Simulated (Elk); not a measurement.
## Density of states of ScRu

Space group Pm-3m (No. 221). a = 3.199 Å, b = 3.199 Å, c = 3.199 Å, α = 90.00°, β = 90.00°, γ = 90.00°
```
atom  site  symmetry       x       y       z
  Sc    1b      m-3m  0.5000  0.5000  0.5000
  Ru    1a      m-3m  0.0000  0.0000  0.0000
```

The runs use the primitive cell with vectors (3.199, 0.000, 0.000), (0.000, 3.199, 0.000), (0.000, 0.000, 3.199) Å, to which the k mesh refers.

It takes space group Pm-3m (No. 221, cubic). The conventional cell has a = 3.199 Å, b = 3.199 Å, c = 3.199 Å, α = 90.00°, β = 90.00°, γ = 90.00°. Around Sc (site symmetry m-3m) lie 8 Ru at 2.77 Å. Ru (site symmetry m-3m) has 8 Sc at 2.77 Å as nearest neighbours.

Structure from Materials Project entry mp-30867 (possibly hypothetical), not relaxed further.

Spin polarisation is left out, and whether a magnetic state lies lower isn't shown here.

The calculation used DFT, PBE, all-electron APW+lo, Dirac cores, scalar-relativistic bands (Elk 11.2.3 with local patches).

Settings: a Γ-centred 9×9×9 k mesh, Fermi–Dirac smearing of 0.0272 eV, R·Kmax = 8 on the mean sphere radius, lmax = 10, no spin polarisation; no run of a second program bears this one out, and levels, gaps and moments can depend on Elk's basis and start.

States per eV and cell, averaged over 0.6 eV, from -6.1 to 6.4 eV, with energies (bin centres) from the Fermi level; empty bins are left out. The partial columns, the largest 3 alone, are parts inside the muffin-tin spheres by angular momentum, or the part between the spheres (interstitial), summed over atoms of an element.

```json
{"E (eV)": "-5.9", "total": "0.01", "Ru d": "0.00", "Sc d": "0.00", "interstitial": "0.01"}
{"E (eV)": "-5.3", "total": "0.10", "Ru d": "0.00", "Sc d": "0.00", "interstitial": "0.06"}
{"E (eV)": "-4.8", "total": "0.19", "Ru d": "0.00", "Sc d": "0.00", "interstitial": "0.11"}
{"E (eV)": "-4.2", "total": "0.31", "Ru d": "0.02", "Sc d": "0.00", "interstitial": "0.17"}
{"E (eV)": "-3.6", "total": "0.86", "Ru d": "0.21", "Sc d": "0.05", "interstitial": "0.38"}
{"E (eV)": "-3.0", "total": "2.61", "Ru d": "1.14", "Sc d": "0.21", "interstitial": "0.90"}
{"E (eV)": "-2.4", "total": "3.06", "Ru d": "1.63", "Sc d": "0.26", "interstitial": "0.92"}
{"E (eV)": "-1.9", "total": "3.23", "Ru d": "2.00", "Sc d": "0.29", "interstitial": "0.77"}
{"E (eV)": "-1.3", "total": "3.16", "Ru d": "2.08", "Sc d": "0.34", "interstitial": "0.61"}
{"E (eV)": "-0.7", "total": "3.75", "Ru d": "2.47", "Sc d": "0.33", "interstitial": "0.72"}
{"E (eV)": "-0.1", "total": "2.35", "Ru d": "1.29", "Sc d": "0.26", "interstitial": "0.55"}
{"E (eV)": "0.5", "total": "0.85", "Ru d": "0.25", "Sc d": "0.13", "interstitial": "0.30"}
{"E (eV)": "1.0", "total": "0.28", "Ru d": "0.07", "Sc d": "0.04", "interstitial": "0.10"}
{"E (eV)": "1.6", "total": "0.87", "Ru d": "0.38", "Sc d": "0.26", "interstitial": "0.17"}
{"E (eV)": "2.2", "total": "2.69", "Ru d": "0.99", "Sc d": "0.94", "interstitial": "0.52"}
{"E (eV)": "2.8", "total": "3.64", "Ru d": "0.90", "Sc d": "1.78", "interstitial": "0.70"}
{"E (eV)": "3.3", "total": "2.91", "Ru d": "0.51", "Sc d": "1.70", "interstitial": "0.53"}
{"E (eV)": "3.9", "total": "1.55", "Ru d": "0.20", "Sc d": "1.05", "interstitial": "0.23"}
{"E (eV)": "4.5", "total": "2.28", "Ru d": "0.30", "Sc d": "1.67", "interstitial": "0.25"}
{"E (eV)": "5.1", "total": "2.33", "Ru d": "0.32", "Sc d": "1.74", "interstitial": "0.22"}
{"E (eV)": "5.7", "total": "0.79", "Ru d": "0.11", "Sc d": "0.50", "interstitial": "0.11"}
{"E (eV)": "6.2", "total": "0.99", "Ru d": "0.10", "Sc d": "0.59", "interstitial": "0.18"}
```

(1) Which of the resolved shells contributes most within 0.3 eV of the Fermi level?

(2) Where is the centre of the filled Ru d states between -15 eV and the top of the filled states?

Answers

(1) Ru d, with 46 % of all states there; Sc d follows with 13 %.

(2) -1.57 eV from the Fermi level.

The Elk run behind this (2 atoms in its input) took 60 s of wall time on one thread (processor not recorded). Command: `OMP_NUM_THREADS=1 elk`.
